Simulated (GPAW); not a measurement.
A run of GPAW 26.7.0 is set up as follows.

Contents of run.py:

```python
from ase import Atoms
from ase.calculators.mixing import SumCalculator
from ase.filters import FrechetCellFilter
from ase.io import write
from ase.optimize import FIRE
from dftd3.ase import DFTD3
from gpaw import GPAW, PW

atoms = Atoms(['Ti', 'C'],
              cell=[[0.0, 2.1657188437, 2.1657188437],
                    [2.1657188437, 0.0, 2.1657188437],
                    [2.1657188437, 2.1657188437, 0.0]],
              scaled_positions=[[0.0, 0.0, 0.0],
                                [0.5, 0.5, 0.5]],
              pbc=True)

calc = GPAW(mode=PW(800),
            xc='revPBE',
            kpts={'size': (11, 11, 11), 'gamma': True},
            occupations={'name': 'fermi-dirac', 'width': 0.05},
            nbands=18,
            convergence={'density': 1e-05, 'forces': 0.0001},
            maxiter=150,
            txt='gpaw.txt')
atoms.calc = SumCalculator([calc, DFTD3(method='revpbe', damping='d3bj')])
opt = FIRE(FrechetCellFilter(atoms), trajectory='relax.traj', logfile='-')
done = opt.run(fmax=0.01, steps=40)
calc.write('gs.gpw')
write('result.traj', atoms)
print('Converged:', done)
print('Cell:', atoms.cell.cellpar().round(4))
print('Volume:', round(atoms.get_volume(), 4))
print(atoms.get_scaled_positions().round(5))
```

Potentials or basis: the program's PAW data sets (release 1.2.1) made for this functional, pw.

Run with:

```bash
$ OMP_NUM_THREADS=1 python run.py
```

Predict the relaxed cell.

a = 3.024 Å, b = 3.024 Å, c = 3.024 Å, α = 60.00°, β = 60.00°, γ = 60.00°.

Estimate the relaxed volume.

9.78 Å³/atom.

What does it give for the band gap on the k mesh?

None (metal or under the smearing width).

Step by step:
| step | energy change (eV) | largest force (eV/Å) | pressure (GPa) | volume (Å³) |
| --- | --- | --- | --- | --- |
| 1 | 0.0000 | 0.0000 | -9.75 | 20.32 |
| 2 | -0.0095 | 0.0000 | -7.56 | 20.13 |
| 3 | -0.0198 | 0.0000 | -3.47 | 19.80 |
| 4 | -0.0205 | 0.0000 | 1.79 | 19.42 |
| 5 | -0.0206 | 0.0000 | 1.68 | 19.42 |
| 6 | -0.0209 | 0.0000 | 1.46 | 19.44 |
| 7 | -0.0211 | 0.0000 | 1.15 | 19.46 |
| 8 | -0.0214 | 0.0000 | 0.77 | 19.49 |
| 9 | -0.0216 | 0.0000 | 0.34 | 19.52 |
| 10 | -0.0217 | 0.0000 | -0.10 | 19.55 |

Caveat: the real-space grid changes only in steps as the cell moves; pairwise dispersion overbinds metals, which lowers pressure and volume.

The revPBE+D3(BJ) cell relaxation behind this (2 atoms in its input) took 2 min on one thread of Intel Xeon Platinum 8259CL (Skylake/Cascade Lake). The host was shared, so the time is rough.
